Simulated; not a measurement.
CdTe: zone-centre modes at 2 GPa

All numbers below come from DFT PBE, scalar-relativistic, plane waves, PAW. Settings: 420 eV plane-wave cutoff, Γ-centred 10×10×10 mesh, fixed occupations. No spin polarisation. Phonons by linear response, acoustic sum rule imposed.

The cell, relaxed at 2 GPa:
```xyz
2
Lattice="0.0000 3.2540 3.2540 3.2540 0.0000 3.2540 3.2540 3.2540 0.0000" Properties=species:S:1:pos:R:3 pbc="T T T"
Cd    0.0000    0.0000    0.0000
Te    4.8810    4.8810    4.8810
```

 The run warned that the force constants aren't converged on this k mesh, so the frequencies and all that is formed from them are rough.

Question: Is this structure stable against zone-centre distortions?

Answer: Yes, at Γ: no optical mode is imaginary. Strains and other wave vectors aren't tested by this run.

Question: List the optical modes at Γ (i marks imaginary ones).

Answer:
```tsv
frequency (cm⁻¹)	degeneracy	IR intensity of the level ((D/Å)²/amu)
143	3	5.63
```

Cost: 1 run of about 5.6 core-minutes, on AMD EPYC 7R43 (Zen 3) (shared hosts).